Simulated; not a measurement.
**Compressing PdSb: a fit and a missing row**

PdSb, P6_3/mmc, a = 4.145 Å, c = 5.684 Å. The structure is a COD entry; whether it is the stable form wasn't checked. The program: PBE, PAW, 420 eV, Γ-centred 12×12×8 mesh on 4 atoms, Gaussian smearing 0.10 eV; no spin polarisation. Shape and atoms are relaxed at each volume; pressure is positive in compression.

```tsv
V (Å³/atom)	P (GPa)
18.609	?
19.243	12.42
19.878	7.49
20.512	3.38
21.147	-0.03
21.781	-2.87
22.415	-5.23
23.261	-7.76
```

Take V0 = 21.147 Å³/atom, count pressures from its P0 = -0.03 GPa, fit the third-order Birch–Murnaghan form to the other rows, and predict the missing pressure.

With the Eulerian strain f = ½[(V0/V)^(2/3) − 1] and y = (P − P0)/[3f(1 + 2f)^(5/2)], the form is the line y = B0 + 1.5 B0 (B0′ − 4) f. Rows (f, y): 0.03246, 109.2; 0.02106, 107.4; 0.01027, 105.2; -0.00975, 102.0; -0.01904, 100.3; -0.03077, 98.2. Means f = 0.0007050, y = 103.72; Σ(Δf)² = 0.003004, ΣΔfΔy = 0.5223; the slope is their ratio. y = 103.6 + 173.9 f GPa, so B0 = 103.6 GPa and B0′ = 4 + 2 × (173.9)/(3 × 103.6) = 5.12. At V = 18.609, f = 0.04449, y = 111.34 and P = 18.36 GPa. The run gave 18.35 GPa, so the fit is 0.01 GPa too high, within twice the rms miss on the fitted rows (0.005 GPa).

Cost: 8 runs of about 4.2 core-minutes in all, on Intel Xeon Platinum 8375C (Ice Lake) (shared hosts).